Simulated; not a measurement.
BiBr₃: levels and charges under dearer methods

A database entry relaxed whole under r2SCAN at zero pressure (C2/m, No. 12):

```
CELL_PARAMETERS angstrom
3.63882 -6.28543 0.01107
3.63882 6.28543 0.01107
-2.40869 0.00000 6.64320
ATOMIC_POSITIONS crystal
Bi 0.83343 0.16657 0.00000
Bi 0.16657 0.83343 0.00000
Br 0.22913 0.22913 0.25211
Br 0.77087 0.77087 0.74789
Br 0.58159 0.93192 0.24816
Br 0.06808 0.41841 0.75184
Br 0.41841 0.06808 0.75184
Br 0.93192 0.58159 0.24816
```

Its volume is 38.03 Å³ an atom, +4.6 % against the entry's 36.37, a cell as deposited in COD (1980).

Single points on this cell with plane-wave PAW DFT (r2SCAN 500 eV, hybrids 420 eV; fermi-dirac occupations of width 0.020 eV; no moments): r2SCAN on a 6×6×4 Γ-centred mesh; r2SCAN with spin-orbit coupling on a 2×2×2 Γ-centred mesh; HSE06 on a 4×4×2 Γ-centred mesh; PBE0 on a 4×4×2 Γ-centred mesh.

Task: How do gap, pressure and charges move from level to level?

Result: The runs give:

```
                          level  gap (eV), or kind  pressure (GPa)  Bader charge of Bi (e)  Bader charge of Br (e)
                         r2SCAN               3.17             0.0                   +1.52                   -0.51
r2SCAN with spin-orbit coupling               2.26             0.3                   +1.45                   -0.48
                          HSE06               3.58             0.0                   +1.56                   -0.52
                           PBE0               4.25             0.0                   +1.57                   -0.52
```

Under r2SCAN the gap is 3.17 eV, over mesh and band path. HSE06 moves it by +0.41 eV and PBE0 by +1.08 eV; PBE0 keeps its exact exchange at long range, which widens the gap over HSE06's by 0.67 eV on their common mesh. Spin-orbit coupling moves the r2SCAN gap by -0.91 eV, which the hybrid values lack. The charge on Bi goes from +1.52 to +1.56 e under HSE06.

Caveats: the relaxation kept the start's symmetry; HSE06 is read on its mesh and at the zone's corners, PBE0 on its mesh alone; hybrid pressures are good to a few tenths of a GPa; no dispersion correction, so weakly bound layers or chains stand too far apart and gaps read wide; pressure is positive in compression.

Cost: 5 timed runs behind this (inputs of 8 atoms) took 78 s to 5.2 min of wall time each (median 3 min), on 2 threads of Intel Xeon Platinum 8488C (Sapphire Rapids). Launch command: `dft run input.yaml --threads 2 --pin off --max-ram 5632MiB --backend cpu --events-out ev --progress --plain --runs-dir out`. The hosts were shared with other jobs. The program was a development build.
